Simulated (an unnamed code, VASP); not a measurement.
# Al64CN63 (C_N) in two plane-wave programs, part 2 of 2

Aim: how closely do two programs agree when they are given the same cell, functional and k mesh? Of the first pair: The cell is taken from a series of runs on this material, whose earlier steps may have relaxed, scaled, displaced or heated it; both programs get it as it stands.

VASP 6.6.1 and the unnamed code.

So far: Set-up; VASP: single point, PBEsol, pair 1; the unnamed code: single point, PBEsol, pair 1; Comparison; the unnamed code: relaxation, PBEsol.

## Step 6: VASP: single point, PBEsol, start cell, pair 2

Level of this step: PBEsol; plane waves and PAW (Al, N, C) (VASP).

The same cell, functional and mesh now go to VASP, with its own data sets.

Input file INCAR:

```
SYSTEM = Al64CN63
PREC = Accurate
ENCUT = 520
EDIFF = 1E-06
NELM = 120
ISMEAR = 0
SIGMA = 0.01
LREAL = Auto
ALGO = Normal
GGA = PS
NELECT = 512
NBANDS = 352
LORBIT = 11
LWAVE = .FALSE.
LCHARG = .FALSE.
ISIF = 2
ISYM = 0
LASPH = .TRUE.
GGA_COMPAT = .FALSE.
EFERMI = MIDGAP
NCORE = 4
```

Input file POSCAR:

```
Al64CN63
1.0
   -9.3408221251      5.3929260535      9.9673535922
    9.3408221251     -5.3929260535      9.9673535922
    3.1136073087      5.3929261684     -9.9673535922
Al N C
64 63 1
Direct
    0.2047753454      0.0381500537      0.9969222874
    0.2098490705      0.2896039782      0.2492361805
[... 5 atom lines left out ...]
    0.4178559590      0.3308398474      0.2491650178
[... 3 atom lines left out ...]
    0.4597272994      0.2946457238      0.5013469841
[... 1 atom line left out ...]
    0.1674612735      0.3366377145      0.5048012807
[... 1 atom line left out ...]
    0.4171021321      0.3359506857      0.7547583859
[... 2 atom lines left out ...]
    0.4562601799      0.5418873328      0.2463933052
    0.4567233393      0.7874460398      0.9963958468
    0.1702745164      0.5854636606      0.2559064059
[... 1 atom line left out ...]
    0.4181265030      0.5871763259      0.0038333909
[... 1 atom line left out ...]
    0.2116245094      0.5439554691      0.5025539394
[... 1 atom line left out ...]
    0.4571098152      0.5440613204      0.7511549224
    0.4587742006      0.7932309268      0.4987460069
[... 2 atom lines left out ...]
    0.4166385773      0.5865906664      0.5027955073
    0.4203198132      0.8365809021      0.7559653412
    0.7063932896      0.0429844912      0.0015363472
[... 1 atom line left out ...]
    0.9543639433      0.0386920310      0.2438099552
[... 1 atom line left out ...]
    0.6631576178      0.0815897931      0.2445143296
[... 8 atom lines left out ...]
    0.6685063542      0.3364683312      0.5018321057
[... 2 atom lines left out ...]
    0.7062441633      0.5425739526      0.0015462211
    0.7059404736      0.7914997551      0.2459545777
[... 1 atom line left out ...]
    0.9547724689      0.7875454277      0.9939099727
[... 1 atom line left out ...]
    0.6632696436      0.8289853280      0.9945655537
[... 1 atom line left out ...]
    0.9203598583      0.8343560528      0.2535150295
    0.7119959730      0.5438963179      0.5033354632
    0.7077387377      0.7928931956      0.7478744505
[... 2 atom lines left out ...]
    0.6680078446      0.5842382376      0.7488025198
[... 6 atom lines left out ...]
    0.3021687587      0.3857131739      0.2513568350
[... 2 atom lines left out ...]
    0.2658852908      0.1811752619      0.2557359465
[... 8 atom lines left out ...]
    0.2620078773      0.4313358107      0.5040256326
[... 5 atom lines left out ...]
    0.0100975656      0.9300855223      0.2513342439
[... 4 atom lines left out ...]
    0.3053196814      0.6393673956      0.5057541186
[... 3 atom lines left out ...]
    0.2584435429      0.6753951141      0.7468281348
[... 6 atom lines left out ...]
    0.5126350240      0.4306525111      0.2549403287
[... 3 atom lines left out ...]
    0.5522203195      0.3831986359      0.4951817391
[... 3 atom lines left out ...]
    0.5157908404      0.4311586361      0.7533173371
[... 3 atom lines left out ...]
    0.5577769318      0.8895574036      0.0054270260
    0.8073237269      0.6405178801      0.0045297121
    0.8049857370      0.8877851115      0.2548766405
    0.5121002435      0.6775932359      0.9961971425
[... 1 atom line left out ...]
    0.7647536325      0.6824069199      0.2534635605
    0.7645556972      0.9321966234      0.0061330560
[... 3 atom lines left out ...]
    0.5144073323      0.6817055416      0.5062607546
    0.5080602243      0.9271433267      0.7452511041
    0.7582313988      0.6757316175      0.7469200679
[... 1 atom line left out ...]
    0.5510074208      0.6330553053      0.7440261648
```

Input file KPOINTS:

```
Points of the shifted mesh
1
Reciprocal
 0.2500000000  0.2500000000  0.2500000000 1
```

The projector-augmented-wave data sets are Al, N and C (PBE family, release 64).

Run with:

```sh
mpirun -np 16 vasp_std
```

Numbers of over 12 decimals in the logs are rounded to 6 here.

What it wrote:

```text
[banner, memory and clock lines left out]
running   16 mpi-ranks, on    1 nodes
[...]
[... a notice as in an earlier step ...]

 LDA part: xc-table for (Slater+PW92), standard interpolation
 POSCAR, INCAR and KPOINTS ok, starting setup
[...]
entering main loop
       N       E                     dE             d eps       ncg     rms          rms(c)
DAV:   1     0.213756163928E+04    0.21376E+04   -0.23736E+05   704   0.132E+03
DAV:   2    -0.891074144056E+03   -0.30286E+04   -0.28845E+04   872   0.269E+02
DAV:   3    -0.113044313104E+04   -0.23937E+03   -0.23740E+03   856   0.783E+01
DAV:   4    -0.113419989915E+04   -0.37568E+01   -0.37450E+01   832   0.106E+01
DAV:   5    -0.113427634983E+04   -0.76451E-01   -0.76381E-01   864   0.144E+00BRMIX: very serious problems
 the old and the new charge density differ
 old charge density:   511.00000 new  512.00000
    0.665E+01
DAV:   6    -0.991282673969E+03    0.14299E+03   -0.56228E+02   816   0.326E+01    0.242E+01
DAV:   7    -0.990251659054E+03    0.10310E+01   -0.19146E+01   800   0.655E+00    0.162E+01
DAV:   8    -0.989106496563E+03    0.11452E+01   -0.17611E+00   832   0.276E+00    0.225E+00
DAV:   9    -0.989021369773E+03    0.85127E-01   -0.35746E-01   848   0.904E-01    0.129E+00
[...]
DAV:  15    -0.989024305047E+03    0.31405E-05   -0.23731E-05   848   0.832E-03    0.169E-02
DAV:  16    -0.989024303693E+03    0.13533E-05   -0.42545E-06   744   0.493E-03    0.461E-03
DAV:  17    -0.989024303200E+03    0.49368E-06   -0.13559E-06   576   0.376E-03
   1 F= -.98902430E+03 E0= -.98902430E+03  d E =0.000000E+00
```

Hardware: 16 MPI ranks of Intel Xeon 6975P-C (Granite Rapids), shared host.

OUTCAR, selected parts (step 6):

```text
  FREE ENERGIE OF THE ION-ELECTRON SYSTEM (eV)
  ---------------------------------------------------
  free  energy   TOTEN  =      -989.0243031998 eV

  energy  without entropy=     -989.0243031998  energy(sigma->0) =     -989.02430320
```

The run ends at a pressure of 2.35 GPa, with forces up to 2.2 eV/Å.

## Step 7: Comparison

Forces on 10 of the 128 atoms, those with the largest forces and the largest differences (eV/Å; atoms numbered as in POSCAR):

| atom | unnamed code x, y, z | VASP x, y, z |
| --- | --- | --- |
| Al1 | 1.017, 0.778, 0.970 | 1.022, 0.786, 0.975 |
| Al3 | -0.037, -0.439, 0.959 | -0.028, -0.461, 0.975 |
| Al19 | 0.171, 1.061, -0.812 | 0.169, 1.083, -0.798 |
| Al27 | -1.284, -0.163, 0.859 | -1.291, -0.167, 0.844 |
| Al58 | 0.181, 0.656, -1.956 | 0.182, 0.664, -1.968 |
| N78 | 0.510, 0.971, 0.331 | 0.523, 0.992, 0.318 |
| N89 | 1.409, -0.464, 0.248 | 1.420, -0.481, 0.247 |
| N117 | 1.067, 0.629, -1.407 | 1.074, 0.643, -1.413 |
| N124 | -0.064, -1.461, 1.127 | -0.063, -1.475, 1.129 |
| N126 | -0.452, 0.497, 2.051 | -0.452, 0.503, 2.065 |

The forces differ by 8.4 meV/Å r.m.s., which is 1.4 % of the r.m.s. force of 0.621 eV/Å (both taken over all components). The cell carries a charge of -1 e against a uniform background, so its pressure also hangs on how the neutralising background is counted, and in a defect's cell a gap may be the spacing between its levels.

## Step 8: unnamed code: single point, PBEsol, pair 3

With cell and atoms fixed, the geometry can't cause a difference; cores, projectors, grids and the points listed under the comparison can.

The cell is taken from a series of runs on this material, whose earlier steps may have relaxed, scaled, displaced or heated it; both programs get it as it stands.

Input file input.yaml:

```yaml
crystal:
  checkpoint: "../q0_M1.relax.run"
  host: checkpoint
basis:
  ecutwfc: 420
  xc_grid: 2
hamiltonian:
  xc: pbesol
  pseudopotentials: { kind: paw, paw: { folder: soft_1 }, xc_functional: pbe }
kpoints:
  mp_grid: { grid: [1, 1, 1] }
magnetization:
  spin_polarized: true
  initial_magnetization: 1
  spin_locking: { lock_magnetization: hard }
scf:
  occupations: { method: fixed }
  max_iter: 60
output:
  forces: true
  charged_corrections:
    epsilon: [4.5, 4.5, 4.73]
    static_epsilon: [8.2, 8.2, 9.74]
    defect_position: [0.553575, 0.636908, 0.75]
  eigenvalues: true
  eigenstates: { localisation: true }
  efg: {}
checkpoint:
  read: "../q0_M1.relax.run"
  write: "../q0_M1.a0.run"
  compress: false
  write_wavefunctions: false
  write_every: 100000
```

Run with:

```sh
dft run input.yaml --threads 32 --pin off --max-ram 84787MiB --backend cuda --events-out ev --progress --plain --runs-dir out --max-vram 78GiB
```

What it wrote:

```text
[...]
GPU FFT provider: cuFFT
GPU libraries: cuBLAS 13.8.1, cuFFT 12.4.0, cuSOLVER 12.3.2
[...]
Crystal: 128 atoms, lattice volume = 1338.931 Å³
Basis set: ecut = 420 eV, 26161 PW (Γ), exchange–correlation on 200×200×160 points (8 copies of the dense FFT grid, shifted against one another)
[...]
electrostatic potential = -1231.256371 V   contact ρ = 10084.737379 e/Å³   contact ρ_s (e/Å³): all electrons -0.001146, valence -0.001151
  atom   2  Al V_zz =    +0.311010   η = 0.6726   by run symmetry: allowed
[...]
atom   3  Al V_zz =    +0.507091   η = 0.0789   by run symmetry: allowed
[...]
--- Band table (eV) ---
[...]
[key lines of the parts left out:]
SCF converged after 8 iterations
Magnetization: 1.0000 μB (256.0000 up, 255.0000 down)
Free energy (F): -57843.667538 eV
Fermi energy:    7.433650 (↑ 7.273930, ↓ 7.433650) eV
```

Elapsed: 5 s, on 1 × NVIDIA GB200 (shared by up to 2 runs) with 32 threads of Arm Neoverse V2, shared host; peak memory 1.8 GiB.

## Step 9: VASP: single point, PBEsol, pair 3

The same cell, functional and mesh now go to VASP, with its own data sets.

Input file INCAR:

```
SYSTEM = Al64CN63
PREC = Accurate
ENCUT = 520
EDIFF = 1E-06
NELM = 200
ISMEAR = 0
SIGMA = 0.01
LREAL = Auto
ALGO = Normal
GGA = PS
NBANDS = 352
ISPIN = 2
MAGMOM = -0 -0 0 0 0 -0 0 0 0 0 -0 -0 -0 0 0 0 0 0 0 -0 -0 0 0 0 -0 0 0.02 0 -0 0 -0 0 0 0 0 -0 -0 0 -0 0 0 0 0 0 0 -0 0 0 -0 -0 0 0 0 0 -0 0 0 -0 0 -0 0 -0 0 -0 0.01 0 0 0 0 0 0 -0 0 0 0 0 0 0 0 0.05 0 0 0 -0 0 0 -0 0 0 0 0 0 0 0 -0 0 0 0 0 -0 0 0 0 -0 0 -0 0 0 0 0.03 0 0 0.01 -0 0 0 0.02 -0 0 0.06 0 0 0 0.03 -0 0.04 -0 0.32
LORBIT = 11
LWAVE = .FALSE.
LCHARG = .FALSE.
ISIF = 2
NUPDOWN = 1
LASPH = .TRUE.
GGA_COMPAT = .FALSE.
NCORE = 4
```

Input file POSCAR:

```
Al64CN63
1.0
   -9.3408221251      5.3929260535      9.9673535922
    9.3408221251     -5.3929260535      9.9673535922
    3.1136073087      5.3929261684     -9.9673535922
Al N C
64 63 1
Direct
    0.2087200000      0.0419200000      0.0004700000
    0.2091000000      0.2920300000      0.2500500000
[... 3 atom lines left out ...]
    0.1658500000      0.3325900000      0.9977800000
[... 1 atom line left out ...]
    0.4169900000      0.3336000000      0.2507700000
[... 3 atom lines left out ...]
    0.4589500000      0.2913800000      0.4999600000
[... 1 atom line left out ...]
    0.1671700000      0.3335100000      0.5006700000
[... 1 atom line left out ...]
    0.4171700000      0.3329800000      0.7508100000
[... 2 atom lines left out ...]
    0.4582800000      0.5411200000      0.2487500000
    0.4587800000      0.7929700000      0.0016800000
    0.1657700000      0.5833700000      0.2486300000
[... 1 atom line left out ...]
    0.4170900000      0.5838900000      0.0016500000
[... 1 atom line left out ...]
    0.2091700000      0.5427000000      0.5005700000
[... 1 atom line left out ...]
    0.4593900000      0.5419900000      0.7551800000
    0.4580800000      0.7922500000      0.4997600000
[... 2 atom lines left out ...]
    0.4116600000      0.5811600000      0.4908800000
    0.4168300000      0.8330100000      0.7501600000
    0.7080100000      0.0416900000      0.0002000000
[... 1 atom line left out ...]
    0.9588900000      0.0416800000      0.2510000000
[... 1 atom line left out ...]
    0.6674500000      0.0850700000      0.2524100000
[... 11 atom lines left out ...]
    0.7101500000      0.5422500000      0.0018300000
    0.7100300000      0.7930800000      0.2534100000
[... 1 atom line left out ...]
    0.9592800000      0.7919600000      0.0011900000
[... 1 atom line left out ...]
    0.6681900000      0.8383800000      0.0094800000
[... 1 atom line left out ...]
    0.9162100000      0.8328500000      0.2496400000
    0.7084900000      0.5410500000      0.4993200000
    0.7063000000      0.7893900000      0.7494300000
[... 2 atom lines left out ...]
    0.6690500000      0.5790700000      0.7490200000
[... 6 atom lines left out ...]
    0.3010100000      0.3845900000      0.2442700000
[... 2 atom lines left out ...]
    0.2628200000      0.1792100000      0.2509100000
[... 8 atom lines left out ...]
    0.2640200000      0.4300300000      0.5017800000
[... 5 atom lines left out ...]
    0.0123600000      0.9286400000      0.2503600000
[... 4 atom lines left out ...]
    0.3011200000      0.6371400000      0.4968200000
[... 3 atom lines left out ...]
    0.2628500000      0.6791300000      0.7505900000
[... 6 atom lines left out ...]
    0.5124700000      0.4287900000      0.2502900000
[... 3 atom lines left out ...]
    0.5539300000      0.3836500000      0.4969900000
[... 3 atom lines left out ...]
    0.5134700000      0.4287000000      0.7513000000
[... 3 atom lines left out ...]
    0.5537200000      0.8904500000      0.0038600000
    0.8067100000      0.6368000000      0.0026800000
    0.8065700000      0.8901100000      0.2565000000
    0.5134600000      0.6805800000      0.0036500000
[... 1 atom line left out ...]
    0.7628600000      0.6790100000      0.2507500000
    0.7624700000      0.9292100000      0.0016200000
[... 3 atom lines left out ...]
    0.5113500000      0.6789200000      0.4966600000
    0.5122500000      0.9286300000      0.7501700000
    0.7635200000      0.6782200000      0.7501800000
[... 1 atom line left out ...]
    0.5568800000      0.6401300000      0.7479500000
```

Input file KPOINTS:

```
Automatic mesh
0
Gamma
1 1 1
0 0 0
```

Run with:

```sh
mpirun -np 16 vasp_gam
```

What it wrote:

```text
[... set-up lines as in an earlier step ...]
 entering main loop
       N       E                     dE             d eps       ncg     rms          rms(c)
DAV:   1     0.353558500580E+04    0.35356E+04   -0.27078E+05  1416   0.140E+03
DAV:   2    -0.744112209508E+03   -0.42797E+04   -0.40207E+04  1824   0.313E+02
DAV:   3    -0.113096564251E+04   -0.38685E+03   -0.38290E+03  1704   0.972E+01
DAV:   4    -0.113888090736E+04   -0.79153E+01   -0.78838E+01  1680   0.152E+01
[...]
DAV:  14    -0.996879229012E+03   -0.17197E-04   -0.13562E-04  1672   0.199E-02    0.200E-02
DAV:  15    -0.996879237489E+03   -0.84778E-05   -0.51935E-05  1688   0.960E-03    0.151E-02
DAV:  16    -0.996879238146E+03   -0.65644E-06   -0.66646E-06  1456   0.413E-03
   1 F= -.99687924E+03 E0= -.99687924E+03  d E =-.252421E-30  mag=     1.0000
```

Hardware: 16 MPI ranks of Intel Xeon 6975P-C (Granite Rapids), shared host.

Parts of OUTCAR (step 9):

```text
 magnetization (x)
# of ion       s       p       d       tot
------------------------------------------
    1       -0.000  -0.000   0.000  -0.000
    2       -0.000  -0.000   0.000  -0.000
    3        0.000   0.000   0.000   0.000
    4       -0.000   0.000   0.000   0.000
    5        0.000  -0.000   0.000  -0.000
    6       -0.000   0.000   0.000  -0.000
[...]
126        0.002   0.037   0.000   0.039
  127       -0.000  -0.000   0.000  -0.000
  128        0.012   0.262   0.000   0.274
--------------------------------------------------
tot          0.023   0.566   0.000   0.589
```

The run ends at a pressure of 0.49 GPa, with forces up to 0.064 eV/Å.

## Step 10: Side by side

What differs besides the data sets and the points named for the pairs above, as far as they apply: VASP starts from the moments at which the unnamed code ended; site moments are counted in spheres of each program's own size. Total energies have different zeros and are not compared.

Both answers:

| quantity | unnamed code | VASP | difference |
| --- | --- | --- | --- |
| total moment, fixed by the input (μB) | 1.00 | 1.00 | 0.00 |
| moment on C128 (μB) | 0.32 | 0.27 | +0.05 |
| moment on N120 (μB) | 0.06 | 0.05 | 0.00 |

Forces on 8 of the 128 atoms, those with the largest forces and the largest differences (eV/Å; atoms numbered as in POSCAR):

| atom | unnamed code x, y, z | VASP x, y, z |
| --- | --- | --- |
| Al27 | -0.042, 0.029, 0.034 | -0.042, 0.030, 0.038 |
| Al31 | 0.024, 0.047, -0.020 | 0.021, 0.034, -0.015 |
| Al54 | -0.013, -0.042, -0.036 | -0.006, -0.036, -0.030 |
| Al61 | 0.044, -0.035, -0.034 | 0.037, -0.029, -0.030 |
| N120 | 0.014, -0.001, 0.058 | 0.014, -0.001, 0.055 |
| N124 | 0.022, -0.026, 0.055 | 0.023, -0.026, 0.054 |
| N126 | 0.033, -0.019, 0.041 | 0.034, -0.019, 0.039 |
| C128 | -0.004, -0.001, -0.002 | 0.000, -0.002, -0.013 |

The forces differ by 1.8 meV/Å r.m.s., which is 8.0 % of the r.m.s. force of 0.023 eV/Å (both taken over all components).

## Step 11: Outcome

```yaml
difference_in_gap_on_the_k_mesh_single_point_pbesol_pair_1: -0.012 eV
r_m_s_force_difference_single_point_pbesol_start_cell_pair_2: 1.4 % of the r.m.s. force
difference_in_moment_on_c128_single_point_pbesol_pair_3: 0.046 μB
```

In words: The r.m.s. force difference is 1.4 % of the r.m.s. force (single point, PBEsol, start cell, pair 2), within the 3 % picked in this series as the mark of a large difference. 1 further pair of this series is not shown here. How closely two codes agree says nothing of how well the functional describes the real material.

[Lines on the potential files, build, host, timing and source positions are cut from VASP's logs without a mark.]

[Logs are printed without paths, hosts, clocks, repeated set-up lines and the standing remarks that a program may print on its own settings, such as how far it seeks lower states.]

[Hosts, paths, dates, database ids (printed as entryN), source tags and the programs' standing remarks are cut or masked in the printed files.]

[VASP runs that did not converge can be left out without a line of their own.]
